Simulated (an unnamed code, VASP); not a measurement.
## Two plane-wave programs on TiSe2

```
Se Ti
1.0
     3.53600    0.00000    0.00000
    -1.76800    3.06227    0.00000
     0.00000    0.00000    6.00400
Se Ti
2 1
Direct
  0.66667 0.33333 0.74480
  0.33333 0.66667 0.25520
  0.00000 0.00000 0.00000
```

Alike in both runs: task relaxation of cell and atoms; functional revPBE; dispersion D3(BJ); k mesh 9 × 9 × 5; occupations fermi-dirac, width 0.05 eV; no spin polarisation.

```csv
,VASP,unnamed code
version,VASP 6.6.1,unnamed code
potentials or method,"VASP PAW PBE potentials, release 64 (Se, Ti_sv)",unnamed-code PAW
plane-wave cutoff (eV),600,420
valence electrons in the cell,24,44
```

VASP gave:

```
gap on the k mesh at the Fermi level, each at its own relaxed structure (eV) : none
relaxed volume (Å³/atom)                                                     : 19.71
relaxed cell length with the largest relative difference (Å)                 : 5.726
energy change over the relaxation (meV/atom)                                 : -25
```

**Question.** What did the unnamed code give for the same quantities?

**Answer.** gap on the k mesh at the Fermi level, each at its own relaxed structure (eV): none; relaxed volume (Å³/atom): 19.72; relaxed cell length with the largest relative difference (Å): 5.732; energy change over the relaxation (meV/atom): -25.

A gap of «none» marks a metal or a gap that the smearing closes. The two sets of potentials don't hold the same shells in valence.

Caveats: the PAW data sets were made with another functional, which shifts forces and pressure a little (VASP); the plane-wave basis is chosen anew once the cell has moved, so the energies of steps on either side of that aren't comparable (unnamed code); the PAW data sets come from PBE, with cores solved anew for the run's functional, which leaves a small shift of forces and pressure (unnamed code).

How long it took:

- unnamed code: 30 s of wall time on 2 threads of an Intel Xeon at 2.5 GHz (Skylake/Cascade Lake), started by `dft run input.yaml --threads 2 --pin off --max-ram 5632MiB --backend cpu --events-out ev --progress --plain --runs-dir out`.

Each run was timed once on a host shared with other jobs, which can slow it. The unnamed code's time covers its whole relaxation, of 6 steps. The unnamed code was a development build.
